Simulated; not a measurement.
Bulk crystal (ZnSe) after relaxation:

Space group F-43m (No. 216). a = 5.732 Å, b = 5.732 Å, c = 5.732 Å, α = 90.00°, β = 90.00°, γ = 90.00°
```json
{"atom": "Zn", "site": "4a", "symmetry": "-43m", "x": "0.0000", "y": "0.0000", "z": "0.0000"}
{"atom": "Se", "site": "4d", "symmetry": "-43m", "x": "0.2500", "y": "0.2500", "z": "0.7500"}
```

Miller indices refer to the conventional cell of F-43m (No. 216), a = 5.732 Å, b = 5.732 Å, c = 5.732 Å, α = 90.00°, β = 90.00°, γ = 90.00°. The bulk's gap is 1.15 eV.

The calculation used DFT PBE, scalar-relativistic, plane waves, PAW. Cutoff 420 eV, Gaussian smearing of 0.05 eV, no spin polarisation. A dipole correction acts along the normal.

A relaxed slab with low-index faces, about a nanometre thick, has these properties:

| Property | Result |
| --- | --- |
| Surface energy (mean of both faces) | 0.31 J/m² |
| Gap of the slab on the mesh | 1.64 eV |
| Bulk valence band top under the vacuum level | 5.76 eV |
| Bulk conduction band bottom under the vacuum level | 4.60 eV |

Problem. Which low-index plane was cut, and which atoms end it?

Solution. The (110) plane, with ZnSe in the top plane and ZnSe in the bottom one as cut, before relaxation. The planes from bottom to top: ZnSe, ZnSe, ZnSe, ZnSe, ZnSe, ZnSe.

An odd mesh misses points on the zone edge, so a gap read on it can be too wide.

Wall times, where recorded: PBE cell relaxation (2 atoms), 3.2 s; PBE single point (2 runs, 2 to 12 atoms), 1.6 to 37 s each; PBE relaxation (12 atoms), 2.7 min. They ran on 4 threads of Arm Neoverse V1 or Intel Xeon Platinum 8259CL (Skylake/Cascade Lake). The times give a sense of scale, and aren't a controlled comparison. The hosts were shared, and the program was a development build.
